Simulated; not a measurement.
Crystal: ZrO2.

```
Zr O
1.0
     7.66609    0.00000    0.00000
     0.00000    3.44779    0.00000
     0.00000    0.00000    5.42584
Zr O
4 8
Direct
  0.16957 0.75000 0.85605
  0.66957 0.75000 0.64395
  0.33043 0.25000 0.35605
  0.83043 0.25000 0.14395
  0.89002 0.75000 0.89155
  0.64336 0.25000 0.86905
  0.14336 0.25000 0.63095
  0.39002 0.75000 0.60845
  0.60998 0.25000 0.39155
  0.85664 0.75000 0.36905
  0.35664 0.75000 0.13095
  0.10998 0.25000 0.10845
```

Measurements of this composition are mostly on another form, of space group No. 14.

Program: an electronic-structure code. Alike in all runs: potentials or basis built-in PAW; no spin polarisation; cell as given; k mesh 4 × 8 × 5; smearing fermi-dirac 0.05 eV.

Question: Order these runs on this cell by their pressure, lowest first.
A. level RPBE; cutoff (eV) 420; points for each segment of the path 10
B. level r2SCAN+U; U Zr d U = 1 eV; cutoff (eV) 500; points for each segment of the path 10; hubbard projectors ortho-atomic (the default); double counting fll (the default)
C. level PBE; cutoff (eV) 600

Answer: B (1.0 GPa), C (3.3 GPa), A (7.6 GPa).

Caveats: the PAW data sets come from PBE, with cores solved anew for the run's functional, which leaves a small shift of forces and pressure (some runs).

Wall times with 12 atoms in the input: PBE single point, 9.9 s; RPBE band structure, 23 s; r2SCAN+U band structure, 46 s. They ran on 4 threads of Arm Neoverse V1. The times give a sense of scale, and aren't a controlled comparison. The hosts were shared with other jobs. The program was a development build.
